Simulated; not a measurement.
A 12-atom cell of CaZnF₄ started from a crystallographic database, relaxed with r2SCAN. Around Ca lie 8 F at 2.32–2.37 Å; around Zn lie 4 F at 1.93 Å; around F lie 1 Zn at 1.93 Å and 2 Ca at 2.32–2.37 Å.

Space group I4_1/a:1 (No. 88). a = 5.257 Å, b = 5.257 Å, c = 10.987 Å, α = 90.00°, β = 90.00°, γ = 90.00°
```json
{"atom": "Ca", "site": "4b", "symmetry": "-4..", "x": "0.5000", "y": "0.5000", "z": "0.0000"}
{"atom": "Zn", "site": "4a", "symmetry": "-4..", "x": "0.0000", "y": "0.0000", "z": "0.0000"}
{"atom": "F", "site": "16f", "symmetry": "1", "x": "0.2595", "y": "0.1795", "z": "0.0893"}
```

The questions ask for values computed with a PAW code on this geometry. (Simulation; spin polarisation is off.)

Given (8×8×8 mesh): PBE gives a direct gap of 5.39 eV at Γ.

Question: How does the gap change from PBE to HSE06 (4×4×4)?

Answer: HSE06 gives a direct gap of 7.76 eV at Γ. The gap differs by +2.37 eV from PBE's.

Question: What does DDH-PBE0 give for the gap (4×4×4 mesh)?

Answer: With DDH-PBE0 the gap is 10.66 eV and direct, at Γ. The share of exact exchange is 0.419. The gap differs by +5.27 eV from PBE's.

Question: Order these levels by the gap that they give, smallest first.
A. r2SCAN
B. Hartree-Fock
C. DDH-PBE0
D. PBE
E. HSE06
F. PBE0
G. LDA

Answer: G (5.14 eV), D (5.39 eV), A (6.05 eV), E (7.76 eV), F (8.51 eV), C (10.66 eV), B (18.10 eV).

Question: How do the levels compare, in gap and in cost?

Answer: r2SCAN covers 28 % of the step from PBE to HSE06, while HSE06 needs about 6 times r2SCAN's cost (on a coarser mesh). All these functionals give a gap of the same kind, direct.

The meshes of the hybrids are coarse, so their gaps aren't converged to the digits shown.

Cost: 10 timed runs behind this (inputs of 12 atoms; 1 unconverged or failed) lasted 28 s to 8.6 min of wall time each (median 3.3 min), on 4 threads of Arm Neoverse N1. Among them: LDA single point, 28 s; PBE band structure, 31 s; r2SCAN single point, 59 s; r2SCAN relaxation, 2.7 min; HSE06 single point, 6.1 min; PBE0 single point, 6.2 min. The times give a sense of scale, and aren't a controlled comparison. The hosts were shared with other jobs. The program was a development build.
